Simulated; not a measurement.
## LiVO2: the effect of strain

The system is LiVO2.

```xyz
4
Lattice="1.3619 0.7863 4.9245 -1.3619 0.7863 4.9245 0.0000 -1.5726 4.9245" Properties=species:S:1:pos:R:3 pbc="T T T"
V     0.0000    0.0000    7.3867
O     0.0000    0.0000   11.2012
O     0.0000    0.0000    3.5722
Li    0.0000    0.0000    0.0000
```

Alike in all runs:

* Program: an electronic-structure code
* Task: relaxation of the atoms
* Functional: PBEsol
* Potentials or basis: built-in PAW
* Cutoff: 420 eV (not typed: the program's choice for these potentials)
* k mesh: 9 × 9 × 9
* Occupations: fermi-dirac, width 0.05 eV
* Spin: collinear spin, ferromagnetic start
* Starting moments: [2.0, 0.0, 0.0, 0.0] μB
* Kind of strain: biaxial

Each run relaxes the cell or the atoms first.

| strain | pressure (GPa) | moment (μB) |
| --- | --- | --- |
| -0.04 | ? | ? |
| -0.02 | -0.8 | 0.62 |
| -0.01 | -3.8 | 0.66 |
| 0 | -6.3 | 0.81 |
| 0.01 | -8.2 | 0.96 |
| 0.02 | -6.0 | 1.76 |
| 0.04 | -8.7 | 1.98 |

What does the run with strain -0.04 give?

Pressure 6.4 GPa; moment 0.55 μB.

Worked out: The pressure follows no smooth curve through the other rows. The moment follows no smooth curve through the other rows.

Caveats: the pressure doesn't fall as the volume grows, so the stress is unreliable here; the PAW data sets come from PBE, with cores solved anew for the run's functional, which leaves a small shift of forces and pressure; the thresholds are loose for stress.

Run times: 7 timed runs behind this (PBEsol relaxation; inputs of 4 atoms) took 23 to 42 s of wall time each (median 31 s), on one thread of Intel Xeon at 2.3 GHz. Launch command: `dft run input.yaml --threads 1 --pin off --max-ram 3584MiB --backend cpu --events-out ev --progress --plain --runs-dir out`. The hosts were shared with other jobs. The program was a development build.
